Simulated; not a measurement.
NbW: the effect of functional

NbW:

```
CELL_PARAMETERS angstrom
1.62814 -2.28868 0.00000
1.62814 2.28868 0.00000
0.00000 0.00000 4.62895
ATOMIC_POSITIONS crystal
W 0.50000 0.50000 0.50000
Nb 0.00000 0.00000 0.00000
```

The cell comes from a database or a generator and needn't be the stable form of this composition.

The cell isn't the ideal one: volume scaled by 1.02.

Alike in all runs:

* Program: an electronic-structure code
* Task: single point
* Potentials or basis: all-electron LAPW, scalar-relativistic
* Cutoff: 268 eV (chosen from the basis error)
* Basis error allowed: 0.001 eV/atom
* k mesh: 10 × 10 × 6
* Occupations: fermi-dirac, width 0.05 eV
* Spin: no spin polarisation

```csv
functional,pressure (GPa)
LDA,-15.4
PBEsol,-10.9
r2SCAN,?
```

Problem. What does the run with functional r2SCAN give?

Solution. Pressure -6.5 GPa.

Timing: 3 timed runs behind this (inputs of 2 atoms) took 46 s to 2 min of wall time each, on one thread of AMD EPYC 7R43 (Zen 3) or Intel Xeon at 2.5 GHz (Skylake/Cascade Lake). The hosts were shared, and the program was a development build.
